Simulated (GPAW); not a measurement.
A run of GPAW 26.7.0 is set up as follows.

File run.py:

```python
from ase.eos import EquationOfState
from ase.io import Trajectory, read
from ase.units import GPa
from gpaw import GPAW, PW

atoms = read('MnAu.xyz')
atoms.set_initial_magnetic_moments([0.0, 4.0])

traj = Trajectory('eos.traj', 'w')
volumes, energies = [], []
for x in [0.94, 0.96, 0.98, 1.0, 1.02, 1.04, 1.06]:
    a = atoms.copy()
    a.set_cell(atoms.cell * x**(1 / 3), scale_atoms=True)
    calc = GPAW(mode=PW(600),
                xc='PBE',
                kpts={'size': (8, 8, 8), 'gamma': True},
                occupations={'name': 'fermi-dirac', 'width': 0.05},
                nbands=26,
                convergence={'density': 1e-05, 'energy': 1e-05},
                maxiter=150,
                txt=f'eos-{x:.2f}.txt')
    a.calc = calc
    energies.append(a.get_potential_energy(force_consistent=True))
    volumes.append(a.get_volume())
    p = -a.get_stress()[:3].mean() / GPa
    calc.write(f'eos-{x:.2f}.gpw')
    traj.write(a)
    print(f'{x:.2f} {volumes[-1]:10.4f} A^3 {energies[-1]:14.6f} eV {p:9.3f} GPa', flush=True)

v0, e0, B = EquationOfState(volumes, energies, eos='birchmurnaghan').fit()
print(f'V0 = {v0:.4f} A^3, E0 = {e0:.6f} eV, B0 = {B / GPa:.2f} GPa')
```

The input MnAu.xyz:

```xyz
2
Lattice="3.2077580700 0.0000000000 0.0000000000 0.0000000000 3.2077580700 0.0000000000 0.0000000000 0.0000000000 3.2077580700" Properties=species:S:1:pos:R:3 pbc="T T T"
Au     0.0000000000      0.0000000000      0.0000000000
Mn     1.6038790350      1.6038790350      1.6038790350
```

Potentials or basis: GPAW PAW data sets (gpaw-data 1.2.1), pw.

The run is started by

```sh
$ OMP_NUM_THREADS=1 python run.py
```

(1) Predict the pressure derivative of the bulk modulus.

(2) What does it give for the equilibrium volume?

(3) Estimate the bulk modulus.

Answers

(1) 5.8 (rough: it moves with the points fitted).

(2) 16.67 Å³/atom.

(3) 111 GPa.

Caveat: with these Cu and Au data sets, volumes or pressures lay over 1.5 % or 2 GPa off other programs in two to four cells of ten.

Cost: the PBE equation of state behind this (2 atoms in its input) needed 3.8 min on one thread of AMD EPYC 7R43 (Zen 3). The host was shared with other jobs.
